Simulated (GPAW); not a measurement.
Crystal: NbRu.

```
CELL_PARAMETERS angstrom
2.32893 -1.63712 0.00000
2.32893 1.63712 0.00000
-0.01449 0.00000 4.23709
ATOMIC_POSITIONS crystal
Ru 0.50000 0.50000 0.50000
Nb 0.00000 0.00000 0.00000
```

The cell comes from a database or a generator and needn't be the stable form of this composition.

- Program: GPAW 26.7.0
- Task: relaxation of cell and atoms
- Functional: PBEsol
- Dispersion: D3
- Potentials or basis: PAW data sets generated in the run's folder for this functional
- Cutoff: 600 eV
- Basis: pw
- k mesh: 7 × 7 × 4
- Occupations: fermi-dirac, width 0.05 eV
- Spin: no spin polarisation

At the start: pressure -16.1 GPa; volume 16.15 Å³/atom.

**Question.** How do energy, volume and symmetry change on relaxing?

**Answer.** Over 12 steps the energy falls by 71.8 meV/atom and the volume is 14.91 Å³/atom (-7.7 %); space group Cmmm (No. 65, to 0.05 Å).

Step by step:
```csv
step,energy change (eV),largest force (eV/Å),pressure (GPa),volume (Å³)
1,0.0000,0.0000,-16.10,32.31
2,-0.0890,0.0000,-9.23,31.21
3,-0.1286,0.0000,1.22,29.84
4,-0.1311,0.0000,0.45,29.91
5,-0.1383,0.0000,-0.95,29.99
6,-0.1393,0.0000,-0.51,29.91
7,-0.1397,0.0000,-0.06,29.84
8,-0.1404,0.0000,0.45,29.77
9,-0.1418,0.0000,0.98,29.70
10,-0.1428,0.0000,0.90,29.71
11,-0.1436,0.0000,0.27,29.79
12,-0.1436,0.0000,0.03,29.82
```

Final structure:
```
Ru Nb
1.0
     2.22046   -1.57535    0.00389
     2.22046    1.57535    0.00389
    -0.00668    0.00000    4.26210
Ru Nb
1 1
Direct
  0.50000 0.50000 0.50000
  0.00000 0.00000 0.00000
```

Caveat: the k mesh is coarse (spacing up to 0.37 Å⁻¹), so the values aren't converged; the real-space grid changes only in steps as the cell moves; pairwise dispersion overbinds metals, which lowers pressure and volume.

Time and hardware: the PBEsol+D3 cell relaxation behind this (2 atoms in its input) took 4 min of wall time on one thread of Arm Neoverse V2. The host was shared with other jobs, which can slow a run.
